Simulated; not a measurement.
# ZrSe2 under changes of volume

One of the cells (25.784 Å³/atom); the others are scaled copies at fixed shape and fractional positions:

```
Zr Se
1.0
     3.79800    0.00000    0.00000
    -1.89900    3.28916    0.00000
     0.00000    0.00000    6.19200
Zr Se
1 2
Direct
  0.00000 0.00000 0.00000
  0.66667 0.33333 0.75000
  0.33333 0.66667 0.25000
```

- Program: an electronic-structure code
- Functional: r2SCAN
- Potentials or basis: all-electron LAPW, scalar-relativistic
- Cutoff: 216 eV (chosen from the basis error)
- Basis error allowed: 0.002 eV/atom
- k mesh: 8 × 8 × 5
- Occupations: fermi-dirac, width 0.05 eV
- Spin: no spin polarisation

```tsv
volume (Å³/atom)	energy over the lowest point (meV/atom)	pressure (GPa)	gap on the mesh (eV)	largest force (eV/Å)
24.237	43.33	7.5	0.63	0.898
24.753	22.91	5.3	0.66	0.630
25.268	?	?	?	?
25.784	1.89	1.4	0.71	0.149
26.300	0.00	-0.2	0.73	0.067
26.815	3.21	-1.7	0.75	0.268
27.331	10.99	-3.1	0.77	0.455
```

Q: What does the run at 25.268 Å³/atom give?

A: Energy over the lowest point 9.31 meV/atom; pressure 3.2 GPa; gap on the mesh 0.69 eV; largest force 0.381 eV/Å.

Worked out: A Birch-Murnaghan fit of order 3 (a polynomial in V^(-2/3)) to the other rows has its minimum at 26.22 Å³/atom with B0 = V·E''(V) = 81 GPa and B' = 4.0 at fixed shape and positions, which overstates the stiffness. It gives 9.33 meV/atom at 25.268 Å³/atom, against the run's 9.31, and -dE/dV = 3.2 GPa, against 3.2. A straight line through the other rows of the gap, of slope 1.16 eV per unit of ln V, gives 0.68 eV, against the run's 0.69.

Energies are extrapolated to zero smearing.

Caveats: an odd mesh through Γ misses points on the zone boundary, where band edges often lie. Spin-orbit coupling on Se, Zr is left out.

Time and hardware: 7 timed runs behind this (r2SCAN single point; inputs of 3 atoms) needed 19 to 28 s of wall time each (median 20 s), on 2 threads of Intel Xeon Platinum 8375C (Ice Lake). Launch command: `dft run input.yaml --threads 2 --pin off --max-ram 6144MiB --backend cpu --events-out ev --progress --plain --runs-dir out`. The hosts were shared with other jobs. The program was a development build.
